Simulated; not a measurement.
Crystal: ZnF2.

```
CELL_PARAMETERS angstrom
4.70480 0.00000 0.00000
0.00000 4.70480 0.00000
0.00000 0.00000 3.13380
ATOMIC_POSITIONS crystal
Zn 0.50000 0.50000 0.50000
Zn 0.00000 0.00000 0.00000
F 0.80240 0.19760 0.50000
F 0.69760 0.69760 0.00000
F 0.19760 0.80240 0.50000
F 0.30240 0.30240 0.00000
```

Base run:

```yaml
Program: an electronic-structure code
Functional: PBEsol
Potentials_or_basis: all-electron LAPW, scalar-relativistic
Cutoff: 390 eV
Density_cutoff: 1559 eV
Basis_error_allowed: 0.002 eV/atom
k_mesh: 6 × 6 × 9
Occupations: fermi-dirac, width 0.05 eV
Spin: no spin polarisation
```

Its results: band gap on the k mesh 3.43 eV, direct; pressure 0.1 GPa; largest force 0.071 eV/Å.

Problem. After a change of settings the same cell gave: band gap on the k mesh 3.35 eV, direct; pressure -5.8 GPa; largest force 0.115 eV/Å. Which change was it?
A. functional from PBEsol to PBE
B. basis error allowed from 0.002 eV/atom to 0.001 eV/atom
C. functional from PBEsol to r2SCAN
D. functional from PBEsol to LDA

Solution. D.

LDA binds more tightly than PBEsol, so the same cell stands under less pressure.

Not every run made on this cell is shown here.

Time and hardware: 5 timed runs behind this (inputs of 6 atoms) took 25 to 34 s of wall time each (median 30 s), on 4 threads of Arm Neoverse V1 or Intel Xeon Platinum 8375C (Ice Lake). The hosts were shared with other jobs. The program was a development build.
